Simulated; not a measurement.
# Te2W: a relaxation

Aim: relax the cell and atoms of Te2W.

Program: an electronic-structure code. Level of theory: DFT PBEsol, scalar-relativistic, plane waves, PAW. These are calculated values, not measurements.

## (1) Starting point

It takes space group P-6m2 (No. 187, hexagonal). The conventional cell has a = 3.562 Å, b = 3.562 Å, c = 31.949 Å, α = 90.00°, β = 90.00°, γ = 120.00°. Te (site symmetry 3m) is surrounded by 3 W at 2.73 Å. Around W (site symmetry 3m) lie 6 Te at 2.73 Å. W (site symmetry -6m2) has 6 Te at 2.73 Å as nearest neighbours.

Coordinates:

```xyz
9
Lattice="3.5619 0.0000 0.0000 -1.7809 3.0847 0.0000 0.0000 0.0000 31.9485" Properties=species:S:1:pos:R:3 pbc="T T T"
Te    0.0000    0.0000    1.7968
Te    0.0000    2.0565   22.7698
Te    0.0000    2.0565    5.5877
Te    0.0000    2.0565   26.3608
Te    0.0000    2.0565    9.1787
Te    0.0000    0.0000   30.1517
W     0.0000    0.0000   24.5644
W     0.0000    0.0000    7.3841
W     0.0000    2.0565    0.0000
```

The structure comes from the Materials Project (structure only).

## (2) Quick check of gap, pressure and forces

File input.yaml:

```yaml
crystal:
  lattice:
    - [3.5618964625, 0.0, 0.0]
    - [-1.7809482313, 3.0846928222, 0.0]
    - [0.0, 0.0, 31.94851167]
  atoms:
    - { symbol: Te, position: [0.0, 0.0, 0.05624042] }
    - { symbol: Te, position: [0.33333333, 0.66666667, 0.71270195] }
    - { symbol: Te, position: [0.33333333, 0.66666667, 0.17489627] }
    - { symbol: Te, position: [0.33333333, 0.66666667, 0.82510373] }
    - { symbol: Te, position: [0.33333333, 0.66666667, 0.28729805] }
    - { symbol: Te, position: [0.0, 0.0, 0.94375958] }
    - { symbol: W, position: [0.0, 0.0, 0.76887451] }
    - { symbol: W, position: [0.0, 0.0, 0.23112549] }
    - { symbol: W, position: [0.33333333, 0.66666667, 0.0] }
basis:
  ecutwfc: 420
kpoints:
  mp_grid: { grid: [6, 6, 1] }
hamiltonian:
  xc: pbesol
scf:
  occupations: { method: gaussian, width: 0.1 }
output:
  forces: true
  stress: true
  eigenvalues: true
```

Launch:

```console
$ dft run input.yaml --threads 2 --pin off --max-ram 5120MiB --backend cpu --events-out ev --progress --plain --runs-dir out
```

The log of the run (excerpt; [...] marks lines left out):

```text
Warning: RAYON_NUM_THREADS=2 ignored (pool sized by the plan → 2); use --threads N
[...]
Pseudopotentials: kind: paw
Pseudopotential: Te, paw, valence charge 16, recommended cutoff 420 eV (normal), Te.paw
Pseudopotential: W, paw, valence charge 14, recommended cutoff 420 eV (normal), W.paw
Functional definition: PBEsol
[...]
Crystal: 9 atoms, lattice volume = 351.030 Å³
Basis set: ecut = 420 eV, 6773 PW (Γ), exchange–correlation on 48×48×432 points (8 copies of the dense FFT grid, shifted against one another)
Bands: 83, of which v1, the nominal top of the filled ones, is band 69 counted from 1 (68 counted from 0)
Symmetry: 12 space group operations
Space group: P-6m2 (ITA 187), of the structure as read, at distance tolerance 7.1e-5 Å
k-points: 7 of 36 (time reversal used)
[...]
SCF iter   1: F=—  HF=-72179.374013 eV  |F-HF|=—  |Δ(HF+E_count)|=         —  Δρ=3.90e-3  dr2=7.12e-2  ethr=1.77e-3  ⟨swp⟩=8.6  Hψ=2422  notcnv=0
[...]
SCF iter  10: F=-72179.376450 eV  HF=-72179.376450 eV  |F-HF|=1.37e-8  |Δ(HF+E_count)|=   1.02e-8  Δρ=1.70e-6  dr2=3.19e-8  ethr=7.25e-11  ⟨swp⟩=3.9  Hψ=1952  notcnv=0
[...]
SCF converged after 10 iterations
Free energy (F): -72179.376450 eV
[...]
E sigma→0 (E₀):  -72179.376450 eV
Fermi energy:    6.916914 eV
[...]
--- Forces (eV/Å), atoms counted from 1 ---
  atom   1  Te    -0.00000000    -0.00000000    -0.09952790
  atom   2  Te     0.00000000     0.00000000     0.15457592
  atom   3  Te     0.00000000     0.00000000     0.08891771
  atom   4  Te     0.00000000     0.00000000    -0.08891771
  atom   5  Te     0.00000000     0.00000000    -0.15457592
  atom   6  Te     0.00000000    -0.00000000     0.09952790
  atom   7  W     -0.00000000    -0.00000000     0.00187270
  atom   8  W     -0.00000000    -0.00000000    -0.00187270
[...]
--- Stress (GPa, compression-positive) ---
       -2.172351       0.000000       0.000000
        0.000000      -2.172351      -0.000000
        0.000000      -0.000000      -1.017572
  P = ⅓ Tr σ = -1.7874 GPa (-17.874 kbar)
--- Band table (eV; the first three rows and the last of 7) ---
[...]
```

It took 14 s on 2 threads of Intel Xeon at 2.70GHz, shared host; peak memory 0.72 GiB.

Read-out: pressure -1.8 GPa, largest force 0.15 eV/Å, gap on this mesh 0.96 eV. The gap decides the next run's mesh: 12×12×1 points and a smearing of 0.02 eV.

## (3) Relaxing cell and atoms

input.yaml: that of step 2 with these lines changed.

```diff
@@ -18,3 +18,3 @@
 kpoints:
-  mp_grid: { grid: [6, 6, 1] }
+  mp_grid: { grid: [12, 12, 1] }
 hamiltonian:
@@ -22,3 +22,3 @@
 scf:
-  occupations: { method: gaussian, width: 0.1 }
+  occupations: { method: gaussian, width: 0.02 }
 output:
@@ -27 +27,10 @@
   eigenvalues: true
+  write_density: true
+  write_potential: true
+  elf: true
+  volumetric_format: npy
+relax:
+  adjacent_minimum: "off"
+  f_tol: 0.005
+  max_steps: 80
+  cell: { stress_tol: 0.05 }
```

Launch:

```console
$ dft run input.yaml --threads 2 --pin off --max-ram 5120MiB --backend cpu --events-out ev --progress --plain --runs-dir out
```

The log of the run:

```text
Warning: RAYON_NUM_THREADS=2 ignored (pool sized by the plan → 2); use --threads N
Engine: dft, x86_64-unknown-linux-gnu
[... 4 set-up lines as earlier in the session ...]
  exchange = pbesol_x
  correlation = pbesol_c
Crystal: 9 atoms, lattice volume = 351.030 Å³
Basis set: ecut = 420 eV, 6773 PW (Γ), exchange–correlation on 48×48×432 points (8 copies of the dense FFT grid, shifted against one another)
Bands: 83, of which v1, the nominal top of the filled ones, is band 69 counted from 1 (68 counted from 0)
[... 2 set-up lines as earlier in the session ...]
k-points: 19 of 144 (time reversal used)
Non-local potential: Te, projectors of the file, l = 0: 2, l = 1: 2, l = 2: 2, l = 3: 2
Non-local potential: W, projectors of the file, l = 0: 3, l = 1: 2, l = 2: 2, l = 3: 1
PAW form: soft (Blöchl's): semilocal exchange-correlation on the pseudo side does not see the compensation charge
PAW frozen core: Te, regenerated for the run's functional, and the local potential with it (the file was generated under x = pbe(κ = 0.804, μ = 0.2195149727645171), c = pbe(β = 0.06672455060314922))
PAW frozen core: W, regenerated for the run's functional, and the local potential with it (the file was generated under x = pbe(κ = 0.804, μ = 0.2195149727645171), c = pbe(β = 0.06672455060314922))
PAW one-centre angular grid: Te, 590 points (default); XC on 64 Gauss nodes
PAW one-centre angular grid: W, 590 points (default); XC on 64 Gauss nodes
Initial density: superposition of atomic densities (neutral atoms: chi_scale 0, normalization atom), corrected by the library's trained network
Initial wavefunctions: pseudopotential atomic-orbital guess
Functional: x = pbesol(κ = 0.804, μ = 0.12345679012345678), c = pbesol(β = 0.046)
SCF iter   1: F=—  HF=-72179.383994 eV  |F-HF|=—  |Δ(HF+E_count)|=         —  Δρ=3.87e-3  dr2=7.16e-2  ethr=1.77e-3  ⟨swp⟩=8.1  Hψ=6533  notcnv=0  defer=2
preconditioner: auto → Resta (q_TF=auto, 2.335 Å⁻¹)  ε∞=4.9  [insulator: Δε(μ)=0.933 eV  Ē_g=7.397 eV  σ=0.020 eV  W_gap=1.00  n_scr=88 (ndim 8)  ℏωp=14.6 eV  f_vac=0.332  D(μ)=0.00/eV (n_scr^D=0)  ε∞_Penn≈4.9  vacuum switching on, ρ_ref=4.0e-3 e/Å³]
SCF iter   2: F=—  HF=-72179.383039 eV  |F-HF|=—  |Δ(HF+E_count)|=   9.55e-4  Δρ=2.14e-3  dr2=1.77e-2  ethr=5.19e-5  ⟨swp⟩=2.9  Hψ=2613  notcnv=0  defer=110
SCF iter   3: F=—  HF=-72179.384991 eV  |F-HF|=—  |Δ(HF+E_count)|=   1.95e-3  Δρ=1.15e-3  dr2=5.09e-3  ethr=1.28e-5  ⟨swp⟩=2.0  Hψ=1979  notcnv=0  defer=110
SCF iter   4: F=—  HF=-72179.386220 eV  |F-HF|=—  |Δ(HF+E_count)|=   1.23e-3  Δρ=1.77e-4  dr2=2.88e-4  ethr=3.69e-6  ⟨swp⟩=2.0  Hψ=1981  notcnv=0  defer=110
SCF iter   5: F=—  HF=-72179.386338 eV  |F-HF|=—  |Δ(HF+E_count)|=   1.18e-4  Δρ=1.17e-4  dr2=1.72e-4  ethr=2.08e-7  ⟨swp⟩=2.7  Hψ=2069  notcnv=0  defer=110
SCF iter   6: F=—  HF=-72179.386339 eV  |F-HF|=—  |Δ(HF+E_count)|=   8.96e-7  Δρ=6.13e-5  dr2=3.17e-5  ethr=1.25e-7  ⟨swp⟩=2.1  Hψ=1867  notcnv=0  defer=110
SCF iter   7: F=—  HF=-72179.386492 eV  |F-HF|=—  |Δ(HF+E_count)|=   1.53e-4  Δρ=1.86e-5  dr2=2.91e-6  ethr=2.29e-8  ⟨swp⟩=2.3  Hψ=1928  notcnv=0  defer=110
SCF iter   8: F=—  HF=-72179.386494 eV  |F-HF|=—  |Δ(HF+E_count)|=   1.96e-6  Δρ=5.55e-6  dr2=4.73e-7  ethr=2.11e-9  ⟨swp⟩=2.0  Hψ=1977  notcnv=0  defer=110
SCF iter   9: F=—  HF=-72179.386494 eV  |F-HF|=—  |Δ(HF+E_count)|=   2.17e-7  Δρ=5.53e-6  dr2=3.92e-7  ethr=7.25e-11  ⟨swp⟩=19.0  Hψ=13178  notcnv=0
iter 10 did not close the SCF: its close was put off until two iterations running show no level that it waits for move by more than its bar (scf_convergence_deferred on its scf_iter line)
SCF iter  10: F=-72179.386494 eV  HF=-72179.386494 eV  |F-HF|=8.16e-9  |Δ(HF+E_count)|=   2.15e-8  Δρ=1.36e-6  dr2=1.29e-8  ethr=7.25e-11  ⟨swp⟩=9.4  Hψ=11150  notcnv=0
SCF iter  11: F=-72179.386494 eV  HF=-72179.386494 eV  |F-HF|=4.07e-10  |Δ(HF+E_count)|=   1.21e-8  Δρ=4.05e-7  dr2=1.30e-9  ethr=9.38e-12  ⟨swp⟩=7.4  Hψ=9233  notcnv=0
SCF 1 converged in 11 iterations: F = -72179.386494 eV  dr2 = 1.30e-9
relax step   1: F+E_penalty+E_count = -72179.38649430 eV  Δ(F+E_penalty+E_count) = +0.000e0 eV  max|allowed force component| = 1.594e-1 eV/Å  Δτ_max = 0.0000 Å  P = -1.793 GPa  Ω = 351.030 Å³  (11 SCF iters, dr2 threshold 1.00e-7 eV, accepted)
[... from here on, the SCF cycles and remarks between the steps are left out ...]
relax step   2: F+E_penalty+E_count = -72179.28083506 eV  Δ(F+E_penalty+E_count) = +1.057e-1 eV  max|allowed force component| = 2.379e-1 eV/Å  Δτ_max = 0.1259 Å  P = +3.014 GPa  Ω = 314.734 Å³  energy of the carried Pulay correction = +5.445e-3 eV  (10 SCF iters, dr2 threshold 9.00e-7 eV, rejected (line search))
relax step   3: F+E_penalty+E_count = -72179.49010855 eV  Δ(F+E_penalty+E_count) = -1.036e-1 eV  max|allowed force component| = 2.374e-2 eV/Å  Δτ_max = 0.0927 Å  P = -0.332 GPa  Ω = 335.885 Å³  energy of the carried Pulay correction = +2.184e-3 eV  (15 SCF iters, accepted)
relax step   4: F+E_penalty+E_count = -72179.50396338 eV  Δ(F+E_penalty+E_count) = -1.385e-2 eV  max|allowed force component| = 2.102e-2 eV/Å  Δτ_max = 0.0971 Å  P = +0.078 GPa  Ω = 329.599 Å³  energy of the carried Pulay correction = +3.126e-3 eV  (9 SCF iters, dr2 threshold 3.69e-7 eV, accepted)
relax step   5: F+E_penalty+E_count = -72179.50506792 eV  Δ(F+E_penalty+E_count) = -1.105e-3 eV  max|allowed force component| = 1.051e-1 eV/Å  Δτ_max = 0.0264 Å  P = +0.173 GPa  Ω = 327.612 Å³  energy of the carried Pulay correction = +3.429e-3 eV  (8 SCF iters, dr2 threshold 6.16e-8 eV, accepted)
relax step   6: F+E_penalty+E_count = -72179.50594467 eV  Δ(F+E_penalty+E_count) = -8.768e-4 eV  max|allowed force component| = 2.959e-3 eV/Å  Δτ_max = 0.0036 Å  P = +0.002 GPa  Ω = 328.157 Å³  energy of the carried Pulay correction = +3.345e-3 eV  (6 SCF iters, dr2 threshold 6.90e-7 eV, accepted)
relax step   7: F+E_penalty+E_count = -72179.50263138 eV  Δ(F+E_penalty+E_count) = +3.313e-3 eV  max|allowed force component| = 3.047e-3 eV/Å  Δτ_max = 0.0000 Å  P = +0.000 GPa  Ω = 328.157 Å³  stress off target by 7.10e-3 GPa  SCF on the basis re-selected at this cell (its energy is not comparable with the rows above)  (8 SCF iters)
basis re-selected at this cell: Δ(F+E_penalty+E_count) = +3.313e-3 eV, ΔP = -0.002 GPa vs the last step (what re-selecting the basis moved, of the pressure what is left beyond the Pulay correction that the steps carried, after the strain that the cell walked since its last selection, with what the two solves' SCF thresholds leave and, on support functions, any second-order correction that the steps lacked; it is no measure of the basis error at this ecutwfc). This SCF's stress stands 7.10e-3 GPa from its target on what of the cell is left free (relax.cell.stress_tol is 5.00e-2 GPa) and its largest allowed force component is 3.05e-3 eV/Å (relax.f_tol is 5.00e-3 eV/Å): within both
WARN: The output density's exchange-correlation potential varies sharply where the density is thin. Do not read a vacuum level from v_tot or v_xc, or from such a field of the output density. On a cell that repeats whose density bears no net charge and no dipole along the vacuum's axis use v_es (v_loc + v_h of the components); under efield.dipole_correction with no amplitude use v_es + v_field, which holds any external_charges[].barrier, or the levels of the report's work_function block, which leave it out; under a non-zero efield.amplitude the vacuum is tilted and has no level; on a cell that repeats and bears such a dipole with no correction it is tilted too, and efield.dipole_correction with no amplitude gives each side of its ramp a level where efield: is served; in a cell that repeats whose density bears a net charge (total_charge, or a fill off its count) it is curved and has none; of a slab under crystal.periodic whose density bears no net charge use v_es, which has a level on each side, short of where the two are joined; of another it falls or rises all the way out and has none; of a slab beside external_charges read slab_vacuum_level instead, which it has where they leave it neutral. The grid or the basis barely resolves most such structure, and the values can differ between equally converged runs; as a rule a tighter scf.convergence.dr2_threshold does not remove it. Where the density itself ripples (under the LDA too) a higher basis.ecutwfc lessens it. The files hold the spikes' plane waves up to the density's cutoff. Files: v_tot_of_output_density and the like, and their columns of v_z.tsv (output.write_potential); v_xc_of_output_density and the like, and their columns of v_comp_z.tsv (output.write_potential_components). Measured: with its Gaussian average of σ = 0.25 Å subtracted twice, the exchange-correlation potential is over 0.1 eV at 876 of the grid points where the equally averaged density (valence and model cores) is under 1e-3 e/Å³, and 0.907 eV at the most among them, at an averaged density of 8.9e-8 e/Å³. The input density's (outcome.potential() and, of a run that writes arrays, v_tot and v_xc) is over 0.1 eV, so measured, at 479 points of its own thin density, 0.521 eV at the most. See output.write_potential in the manual, Limitations
SCF converged after 8 iterations
Free energy (F): -72179.502631 eV
Harris-Foulkes:  -72179.502631 eV  (|F-HF|=4.37e-11)
Internal energy: -72179.502631 eV  (E = F + TS)
E sigma→0 (E₀):  -72179.502631 eV
Fermi energy:    7.769063 eV
--- Per-component energies (eV) ---
  E_band       = -2576.859134
  E_kinetic    = 2445.422570
  E_local      = -104938.990089  (includes V_loc(G=0)·N_el)
  E_nonlocal   = -1832.320484
  E_hartree    = 52881.713090
  E_xc         = -1538.847050
  E_vxc        = -1345.066467  (∫ρ·V_xc dr)
  E_paw        = -52820.711920  (= ΣΔE_a)
  E_vpaw       = -2669.330195  (= ΣTr[D̂ρ^β])
  E_aug_tail   = -0.001271  (compensation charges beyond the density's cutoff)
  E_ewald      = 33621.318256
  E_core_change = 2.914268  (= ΣΔE_core)
  E_smearing   = -0.000000  (= −TS)
  E_closure    = -0.000000  (closes the sum)
  Σ components = -72179.502631   (vs F -72179.502631, Δ=0.00e0)
--- Forces (eV/Å), atoms counted from 1 ---
  atom   1  Te     0.00000000    -0.00000000     0.00304706
  atom   2  Te    -0.00000000     0.00000000    -0.00075114
  atom   3  Te    -0.00000000     0.00000000    -0.00044709
  atom   4  Te    -0.00000000     0.00000000     0.00044709
  atom   5  Te    -0.00000000     0.00000000     0.00075114
  atom   6  Te     0.00000000    -0.00000000    -0.00304706
  atom   7  W      0.00000000    -0.00000000     0.00033637
  atom   8  W      0.00000000    -0.00000000    -0.00033637
  atom   9  W     -0.00000000     0.00000000    -0.00000000
  max |Σ_I F_I| component: 2.78e-17 eV/Å
--- Stress (GPa, compression-positive) ---
       -0.002849       0.000000      -0.000000
        0.000000      -0.002849      -0.000000
       -0.000000      -0.000000       0.007101
  P = ⅓ Tr σ = 0.0005 GPa (0.005 kbar)
--- Band table (eV; the first three rows and the last of 19) ---
  k-point 0: bands = ["-66.5829", "-66.5790", "-66.5790", "-30.8625", "-30.8598", "-30.8598", "-30.8121", "-30.8121", "-30.8078", "-30.8078", "-30.8078", "-30.8078", "-29.3671", "-29.3671", "-29.3557", "-29.3557", "-29.3557", "-29.3557", "-29.3543", "-29.3543", "-29.3380", "-29.3380", "-29.3380", "-29.3380", "-29.3099", "-29.3099", "-29.3033", "-29.2974", "-29.2974", "-29.2972", "-29.2972", "-29.2949", "-29.2949", "-29.2944", "-29.2922", "-29.2920", "-29.2738", "-29.2738", "-29.2738", "-29.2738", "-29.2691", "-29.2691", "-6.1603", "-6.0620", "-5.9652", "-5.0345", "-4.8502", "-4.6983", "0.9279", "1.3523", "1.8213", "4.2505", "5.0321", "5.3920", "5.3920", "5.3993", "5.3993", "5.4035", "5.4035", "5.9223", "6.3308", "6.3308", "6.3470", "6.3470", "6.3540", "6.3589", "6.3589", "7.0057", "7.1928", "10.3717", "10.3717", "10.4142", "10.4142", "10.4633", "10.4633", "10.6348", "10.6348", "10.7333", "10.7333", "10.8030", "10.8030", "11.3106", "11.5251"]
[... 3 lines left out ...]
--- Relaxed structure (6 steps of the walk, 5 accepted, 1 SCFs on fresh bases) ---
  F+E_penalty+E_count = -72179.50263138 eV   max|allowed force component| = 3.047e-3 eV/Å   (the final SCF, on the basis selected at the relaxed cell)
  cell:  # Å, volume = 328.1574 Å³
    - [3.4963916324866955, 2.8336636811368796e-11, -3.1762246155470403e-18]
    - [-1.748195816267888, 3.0279639752986545, 1.588112307795813e-18]
    - [-2.8489219230339557e-17, -1.453757331811456e-33, 30.99641029366854]
  atoms:
    - { symbol: Te, position: [-3.7376447210014425e-18, 6.396346760515653e-18, 0.05849560790336683] }
    - { symbol: Te, position: [0.33333333333333337, 0.6666666666666666, 0.7149602277785486] }
    - { symbol: Te, position: [0.33333333333333337, 0.6666666666666666, 0.16813412343868317] }
    - { symbol: Te, position: [0.33333333333333337, 0.6666666666666666, 0.831865876561317] }
    - { symbol: Te, position: [0.33333333333333337, 0.6666666666666666, 0.28503977222145144] }
    - { symbol: Te, position: [-4.486229596753841e-18, 6.396346760522659e-18, 0.9415043920966332] }
    - { symbol: W, position: [-3.370777683403791e-18, 6.3963467605122205e-18, 0.7733401462630206] }
    - { symbol: W, position: [-4.853096634351488e-18, 6.396346760526092e-18, 0.22665985373697942] }
    - { symbol: W, position: [0.33333333333333337, 0.6666666666666666, -1.5082631616552631e-21] }
```

It took 5.2 min on 2 threads of Intel Xeon at 2.70GHz, shared host; peak memory 0.92 GiB.

Step by step:

| step | energy from step 1 (eV/cell) | largest force component (eV/Å) | pressure (GPa) | volume (Å³) |
| --- | --- | --- | --- | --- |
| 1 | 0.0000 | 0.1594 | -1.79 | 351.03 |
| 2 | 0.1057 | 0.2379 | 3.01 | 314.73 |
| 3 | -0.1036 | 0.0237 | -0.33 | 335.88 |
| 4 | -0.1175 | 0.0210 | 0.08 | 329.60 |
| 5 | -0.1186 | 0.1051 | 0.17 | 327.61 |
| 6 | -0.1195 | 0.0030 | 0.00 | 328.16 |
| 7 | -0.1161 | 0.0030 | 0.00 | 328.16 |

Step 1 is the start. Step 7 repeats the geometry before it on a plane-wave basis chosen anew for that cell, so its energy need not be comparable with the rows above. Step 2 was tried and not accepted.

|  | before | after | change |
| --- | --- | --- | --- |
| a (Å) | 3.562 | 3.496 | -1.8 % |
| b (Å) | 3.562 | 3.496 | -1.8 % |
| c (Å) | 31.949 | 30.996 | -3.0 % |
| volume (Å³/atom) | 39.00 | 36.46 | -6.5 % |
| shortest distance (Å) | 2.729 | 2.711 | -0.7 % |
| space group (0.01 Å) | P-6m2 | P-6m2 | same |

Forces and stress were held to the start's 12 operations: a distortion of lower symmetry was not tested.

Density in a lattice plane of the grid's cell (edges 3.50 and 31.00 Å, at 0.667 of the third edge), which holds Te and W.

Ten even steps from '0' (0.00 e/Å³) to '9' (7.59 e/Å³):
```
000000
000000
016100
000000
000000
029200
000000
000000
000000
000000
000000
000000
000000
029200
000000
000000
016100
000000
000000
054500
```
Columns run along the first of these edges and rows up along the second, over one cell in 6 and 20 even steps from the bottom left corner. Atoms in the plane (fractional): Te at (0.33, 0.71), Te at (0.33, 0.17), Te at (0.33, 0.83), Te at (0.33, 0.29), W at (0.33, 1.00).

ELF in the same plane.

Values, 12 rows by 6 columns:
```
0.59 0.15 0.04 0.15 0.59 0.68
0.53 0.21 0.07 0.21 0.53 0.22
0.37 0.53 0.41 0.53 0.37 0.15
0.39 0.82 0.86 0.82 0.39 0.03
0.00 0.00 0.00 0.00 0.00 0.00
0.00 0.00 0.00 0.00 0.00 0.00
0.00 0.00 0.00 0.00 0.00 0.00
0.39 0.82 0.86 0.82 0.39 0.03
0.37 0.53 0.41 0.53 0.37 0.15
0.53 0.21 0.07 0.21 0.53 0.22
0.59 0.15 0.04 0.15 0.59 0.68
0.19 0.73 0.00 0.73 0.19 0.38
```
Columns run along the first of these edges and rows up along the second, over one cell in 6 and 12 even steps from the bottom left corner. Atoms in the plane (fractional): Te at (0.33, 0.71), Te at (0.33, 0.17), Te at (0.33, 0.83), Te at (0.33, 0.29), W at (0.33, 1.00).

Both are smooth fields of the valence electrons: close to the nuclei they are not physical.

Outside the cores ELF peaks at 0.86 beside Te, off the lines to its neighbours, 1.6 Å from Te; 0.66 on the Te–W line, 1.2 Å from Te.

## (4) Summary of results

```
                                                               quantity                                                                        value
                                                           relaxed cell  a = 3.496 Å, b = 3.496 Å, c = 30.996 Å, α = 90.00°, β = 90.00°, γ = 120.00°
                                                   space group (0.01 Å)                                                              P-6m2 (No. 187)
                                                                 volume                                                                36.46 Å³/atom
formation energy (elements from runs with the same settings, not shown)                                                                -0.08 eV/atom
                                                        gap on the mesh                                                                      0.99 eV
```

What this shows: The cell shrank by 6.5 % in volume on relaxing. Spin-orbit coupling is left out, which matters for the bands of Te, W. The cell holds empty space of several Å, a single layer or slab in vacuum, so volume, pressure and the long edge depend on that space.

These are semilocal Kohn-Sham gaps, which aren't the measured quantity. Such gaps usually fall short of the measured ones; spin-orbit coupling, left out here, narrows gaps with Te, so the two errors partly cancel.
